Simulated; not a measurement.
Space group I4/mmm (No. 139). a = 4.050 Å, b = 4.050 Å, c = 6.744 Å, α = 90.00°, β = 90.00°, γ = 90.00°
```json
{"atom": "Sr", "site": "2a", "symmetry": "4/mmm", "x": "0.0000", "y": "0.0000", "z": "0.0000"}
{"atom": "C", "site": "4e", "symmetry": "4mm", "x": "0.0000", "y": "0.0000", "z": "0.4066"}
```

Equation of state of this SrC2 structure (not necessarily the ground state), with shape and atoms relaxed at each volume where symmetry leaves them free. Level of theory: DFT PBEsol, scalar-relativistic, plane waves, PAW.

Settings: cutoff 420 eV, Γ-centred mesh 10×10×10 on the computed 3-atom cell, Gaussian smearing of 0.02 eV; no spin polarisation.

```csv
V (Å³/atom),E − E(largest V) (meV/atom),P (GPa),gap on mesh (eV)
17.331,2.35,3.66,1.18
17.884,-6.78,1.68,1.31
18.437,-9.59,0.00,1.42
18.991,-7.07,-1.43,1.52
19.544,0.00,-2.63,1.62
```

Q: Fit a third-order Birch–Murnaghan equation to E(V).

A: V0 = 18.44 Å³/atom, B0 = 52 GPa, B0' = 4.5.

Timing: 5 of the runs behind this (inputs of 3 atoms) took 19 to 35 s of wall time each (median 20 s), on one thread of Arm Neoverse N1 or Arm Neoverse V2. The hosts were shared, so the times are rough. The program was a development build.
